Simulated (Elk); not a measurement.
# Band structure of CdS

```
Cd S
1.0
     0.00000    2.75324    2.75324
     2.75324    0.00000    2.75324
     2.75324    2.75324    0.00000
Cd S
1 1
Direct
  0.00000 0.00000 0.00000
  0.50000 0.50000 0.50000
```

Atoms are numbered in the order listed.

The conventional cell has a = 5.506 Å, b = 5.506 Å, c = 5.506 Å, α = 90.00°, β = 90.00°, γ = 90.00°. Cd (atom 1) is surrounded by 6 S at 2.75 Å. Around S (atom 2) lie 6 Cd at 2.75 Å.

Structure from Materials Project entry mp-370 (possibly hypothetical), not relaxed further.

Theory: DFT, TB-mBJ exchange potential with LDA correlation, all-electron APW+lo, Dirac cores, scalar-relativistic bands in Elk 11.2.3 with local patches.

Settings: a Γ-centred 8×8×8 k mesh, Fermi–Dirac smearing of 0.0136 eV, R·Kmax = 8 on the mean sphere radius, lmax = 10, no spin polarisation; local orbitals for empty d or f shells were added to the species files; no run of a second program bears this one out, and levels, gaps and moments can depend on Elk's basis and start.

Points in fractions of the reciprocal vectors of this cell: Γ (0, 0, 0), X (0.5, 0, 0.5), U (0.625, 0.25, 0.625), K (0.375, 0.375, 0.75), L (0.5, 0.5, 0.5), W (0.5, 0.25, 0.75). The path joins them by straight lines in the order Γ–X–U–K–Γ–L–W–X; legs that retrace an earlier one aren't tabulated. Energies are in eV from the top of the valence band.

Question: Metal or insulator at this level of theory?

Answer: An insulator or semiconductor: gap 1.71 eV, indirect from L (0.5, 0.5, 0.5) to X (0.5, 0, 0.5).

Question: Tabulate bands 9 to 15, counted from the lowest band of the run, along the path.

Answer: 
```
k (1/Å)  point  band 9  band 10  band 11  band 12  band 13  band 14  band 15
   0.00      Γ   -7.47    -0.61    -0.61    -0.61     2.37     9.53     9.53
   0.23          -7.46    -1.08    -0.71    -0.71     3.20     8.92     9.50
   0.46          -7.41    -1.82    -1.00    -1.00     4.36     7.62     7.99
   0.68          -7.35    -2.51    -1.38    -1.38     3.43     7.25     8.46
   0.91          -7.01    -3.24    -1.70    -1.70     2.16     6.81    10.21
   1.14      X   -6.67    -3.67    -1.82    -1.82     1.71     6.66    11.02
   1.28          -6.70    -3.60    -2.03    -1.74     1.97     6.76    10.76
   1.41          -6.79    -3.42    -2.47    -1.51     2.57     7.04    10.18
   1.54      U   -6.92    -3.15    -2.90    -1.17     3.29     7.33     9.52
   1.72          -6.97    -3.22    -2.69    -1.29     3.88     7.37     8.81
   1.89          -6.99    -3.29    -2.41    -1.54     4.43     7.11     8.54
   2.07          -6.97    -3.22    -2.69    -1.29     3.88     7.37     8.81
   2.24      K   -6.92    -3.15    -2.90    -1.17     3.29     7.33     9.52
   2.49          -7.17    -3.32    -2.48    -0.46     4.61     7.13     8.26
   2.73          -7.29    -3.15    -1.74    -0.02     6.03     6.09     7.73
   2.97          -7.38    -2.44    -1.11    -0.10     4.71     7.73     8.00
   3.21          -7.45    -1.35    -0.73    -0.44     3.24     8.79     9.24
   3.45      Γ   -7.47    -0.61    -0.61    -0.61     2.37     9.53     9.53
   3.65          -7.46    -1.21    -0.56    -0.56     2.98     8.92     9.51
   3.85          -7.42    -2.28    -0.41    -0.41     4.04     8.03     8.85
   4.05          -7.37    -3.27    -0.23    -0.23     4.71     7.64     7.85
   4.24          -7.33    -3.95    -0.07    -0.07     4.76     7.14     7.14
   4.44      L   -7.31    -4.19     0.00     0.00     4.70     6.89     6.89
   4.64          -7.31    -4.10    -0.52    -0.18     5.21     5.92     7.26
   4.85          -7.24    -3.80    -1.54    -0.73     4.94     6.15     8.27
   5.05          -6.99    -3.29    -2.41    -1.54     4.43     7.11     8.54
   5.25      W   -6.84    -2.76    -2.76    -2.20     4.29     7.90     8.37
   5.44          -6.80    -3.21    -2.30    -2.13     3.44     7.46     9.04
   5.63          -6.72    -3.54    -1.95    -1.94     2.23     6.87    10.52
   5.82      X   -6.67    -3.67    -1.82    -1.82     1.71     6.66    11.02
```

Question: What is the character of the state at the top of the valence band on the path?

Answer: S p 63 %, Cd d 10 % inside the spheres, with 26 % between them (or in higher l).

Question: What is the character of the state at the bottom of the conduction band on the path?

Answer: Cd s 54 %, S d 7 %, S s 4 % inside the spheres, with 35 % between them (or in higher l).

Run time: a run of the Elk calculation behind this (2 atoms in its input) needed 71 s of wall time on one thread of Arm Neoverse N1. The command was `OMP_NUM_THREADS=1 elk`. The host was shared with other jobs.
